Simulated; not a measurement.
## One structure, 3 elements: Cu2O, Cu2Se, Cu2Te

Plane-wave DFT with scalar-relativistic PAW potentials, cutoff 420 eV, Γ-centred meshes chosen by cell and gap, Gaussian smearing with energies taken to zero width. Every cell was relaxed (cell and atoms) in a run of its own, within the symmetry of its start. Functional: PBEsol.

All members share space group Pn-3m and the same sites; only the element on one set of sites changes (O, Se, Te). Members needn't be the stable form of their composition. Energies over the elements, where given, are against the elements' standard states in the same functional (H₂, N₂, O₂ and halogens uncorrected, Hg as a solid). The first member:

Space group Pn-3m:1 (No. 224). a = 4.223 Å, b = 4.223 Å, c = 4.223 Å, α = 90.00°, β = 90.00°, γ = 90.00°
```tsv
atom	site	symmetry	x	y	z
Cu	4c	.-3m	0.2500	0.2500	0.7500
O	2a	-43m	0.5000	0.5000	0.5000
```

```csv
compound,V (Å³/atom),a (Å),gap on mesh (eV),energy over elements (eV/atom)
Cu2O,12.55,4.223,0.56,-0.382
Cu2Te,28.41,5.544,2.00,0.440
```

**Question.** Predict the member with Se.

**Answer.** V (Å³/atom) 22.63, a (Å) 5.140, gap on mesh (eV) 1.66, energy over elements (eV/atom) 0.210. Interpolating linearly in period between O and Te would give 23.12 Å³/atom (2.2 % too large) and a gap of 1.52 eV, with 0.166 eV/atom over the elements. Over the whole series the volume grows at each step down the group; the gap widens; binding against the elements weakens. Less electronegative, larger anions gain less from charge transfer and lattice energy, in line with the weaker binding.

Spin-orbit coupling is left out, which matters for the bands of heavy elements.

Run times: 7 timed runs behind this took 1.9 to 38 s of wall time each (median 6.6 s), on 1 to 4 threads of Arm Neoverse V1 or Arm Neoverse V2 (where recorded). Launch command of the longest: `dft run input.yaml --threads 1 --pin off --max-ram 2560MiB --backend cpu --events-out ev --progress --plain --runs-dir out`. Some hosts were shared, so the times are rough. The program was a development build.
